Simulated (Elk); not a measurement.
**Doping NaTiS₂ through the nuclear charge of Ti**

Fractional nuclear charges stand for the mean of neighbouring elements (the virtual-crystal approximation); no such atom exists.

The cell is held:

```
cell (Å)
  1.7345 1.0014 6.8600
  -1.7345 1.0014 6.8600
  0.0000 -2.0028 6.8600
atom  nuclear charge  fractional position
  1  11.00  0.5000 0.5000 0.5000
  2  22.00  0.0000 0.0000 0.0000
  3  16.00  0.2740 0.2740 0.2740
  4  16.00  0.7260 0.7260 0.7260
```

The cell is entry 1538532 of the Crystallography Open Database, unrelaxed.

Computed with Elk 11.2.3 (with local patches); functional PBE, scalar-relativistic. Settings: a Γ-centred 9×9×9 k mesh, Fermi–Dirac smearing of 0.054 eV, R·Kmax = 7.5, lmax = 8, sphere radii Na 2.01, Ti 2.19, S 2.01 bohr, no spin polarisation. Methods: all-electron APW+lo with Dirac cores.

Elk's basis wasn't converged run by run.

Atom 2 changes charge, and the electrons follow. A fractional atom takes the basis of the next heavier element. The Na 1s level counts as depth below the Fermi level (valence top where gapped). N(EF) comes from the interpolated density of states, gaps from the mesh and a band path.

| charges | gap (eV) | N(EF), interpolated DOS (states/eV/atom) | sphere electrons − Z, atom 2 | interstitial electrons | Na 1s (eV) |
| --- | --- | --- | --- | --- | --- |
| 22.00 (Ti) | 0.00 | 0.79 | -1.951 | 6.877 | 1030.12 |
| 22.20 (Ti–V) | 0.00 | 0.82 | -1.936 | 6.882 | 1030.06 |
| 22.49 (Ti–V) | 0.00 | 0.80 | -1.909 | 6.882 | ? |
| host + 0.49 e on a uniform background | 0.00 | ? | -1.860 | 7.180 | 1030.78 |

(1) What belongs in the row "22.49 (Ti–V)", column "Na 1s (eV)"?

(2) Give the missing entry: row "host + 0.49 e on a uniform background", column "N(EF), interpolated DOS (states/eV/atom)".

(3) Test the rigid-band picture on the row 22.20 (Ti–V).

Results:

(1) 1029.99.

(2) 0.72.

(3) It adds 0.20 electrons a cell. With a mean N(EF) of 3.22 states/eV a cell, rigid bands would move the Fermi level by +0.06 eV. The Na 1s level deepens by -0.06 eV. The two needn't agree, since the added charge also shifts the potential at the watched atom.

Run times: 4 timed runs behind this (inputs of 4 atoms) needed 3.6 min of wall time each, on one thread of Arm Neoverse N1. Launch command: `OMP_NUM_THREADS=1 elk`. The machines were shared, so the times are rough.
